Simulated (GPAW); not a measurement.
PbO2:

```
Pb O
1.0
     4.99496    0.00000    0.00000
     0.00000    4.99496    0.00000
     0.00000    0.00000    3.40900
Pb O
2 4
Direct
  0.50000 0.50000 0.50000
  0.00000 0.00000 0.00000
  0.69257 0.69257 0.00000
  0.30743 0.30743 0.00000
  0.80743 0.19257 0.50000
  0.19257 0.80743 0.50000
```

The cell is a database's computed one.

* Program: GPAW 26.7.0
* Task: relaxation of cell and atoms
* Functional: PBEsol
* Dispersion: D3(BJ)
* Potentials or basis: PAW data sets generated in the run's folder for this functional
* Cutoff: 800 eV
* Basis: pw
* k mesh: 4 × 4 × 5
* Occupations: fermi-dirac, width 0.05 eV
* Spin: no spin polarisation

At the start: pressure -3.4 GPa; volume 14.18 Å³/atom.

**Question.** Where does the relaxation end?

**Answer.** Over 10 steps the energy falls by 3.5 meV/atom and the volume is 13.81 Å³/atom (-2.6 %); space group P4_2/mnm (No. 136, to 0.05 Å).

Step by step:
```
step  energy change (eV)  largest force (eV/Å)  pressure (GPa)  volume (Å³)
   1              0.0000                0.0317           -3.42        85.05
   2             -0.0037                0.0198           -3.12        84.87
   3             -0.0192                0.0833           -0.02        83.13
   4             -0.0196                0.0631           -0.09        83.16
   5             -0.0203                0.0059           -0.07        83.08
   6             -0.0203                0.0111           -0.02        83.05
   7             -0.0204                0.0194            0.09        82.97
   8             -0.0204                0.0238            0.18        82.89
   9             -0.0206                0.0197            0.19        82.84
  10             -0.0208                0.0086            0.10        82.87
```

Final structure:
```
Pb O
1.0
     4.94030    0.00001    0.00000
     0.00001    4.94030    0.00000
     0.00000    0.00000    3.39549
Pb O
2 4
Direct
  0.50000 0.50000 0.50000
  0.00000 0.00000 0.00000
  0.69282 0.69282 0.00000
  0.30718 0.30718 0.00000
  0.80717 0.19283 0.50000
  0.19283 0.80717 0.50000
```

Caveat: the k mesh is coarse; the real-space grid changes only in steps as the cell moves.

Time and hardware: the PBEsol+D3(BJ) cell relaxation behind this (6 atoms in its input) took 8.3 min (wall time) on one thread of Arm Neoverse V2. The host was shared, so the time is rough.
